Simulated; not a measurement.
AlTlF$_{4}$: pressure against volume

AlTlF$_{4}$, P4/mmm, a = 3.646 Å, c = 6.315 Å. The structure is a COD entry; whether it is the stable form wasn't checked. The program: r2SCAN, PAW, 500 eV, Γ-centred 6×6×4 mesh on 6 atoms, Gaussian smearing 0.02 eV; no spin polarisation. Shape and atoms are relaxed at each volume; pressure is positive in compression.

| V (Å³/atom) | P (GPa) |
| --- | --- |
| 13.149 | 4.83 |
| 13.568 | 2.18 |
| 13.988 | 0.01 |
| 14.407 | -1.78 |
| 14.827 | ? |

Question: Take V0 = 13.988 Å³/atom, count pressures from its P0 = 0.01 GPa, fit the third-order Birch–Murnaghan form to the other rows, and predict the missing pressure.

Answer: With the Eulerian strain f = ½[(V0/V)^(2/3) − 1] and y = (P − P0)/[3f(1 + 2f)^(5/2)], the form is the line y = B0 + 1.5 B0 (B0′ − 4) f. Rows (f, y): 0.02105, 68.8; 0.01027, 66.9; -0.00974, 64.3. Means f = 0.007193, y = 66.667; Σ(Δf)² = 0.0004882, ΣΔfΔy = 0.07035; the slope is their ratio. y = 65.63 + 144.1 f GPa, so B0 = 65.6 GPa and B0′ = 4 + 2 × (144.1)/(3 × 65.63) = 5.46. At V = 14.827, f = -0.01904, y = 62.89 and P = -3.25 GPa. The run gave -3.27 GPa, so the fit is 0.02 GPa too high, a small miss on the scale of the series. The form still works here, 33 % of the fitted range beyond its end.

Spin–orbit coupling is left out, which can shift energies with elements as heavy as these.

Wall times with 6 atoms in the input, where recorded: r2SCAN fixed-volume relaxation (4 runs), 25 to 29 s each; r2SCAN cell relaxation, 44 s. They ran on one thread (processor not recorded). Launch command: `dft run input.yaml --threads 1 --pin off --max-ram 2560MiB --backend cpu --events-out ev --progress --plain --runs-dir out`. Each time covers all that its run computed. The program was a development build.
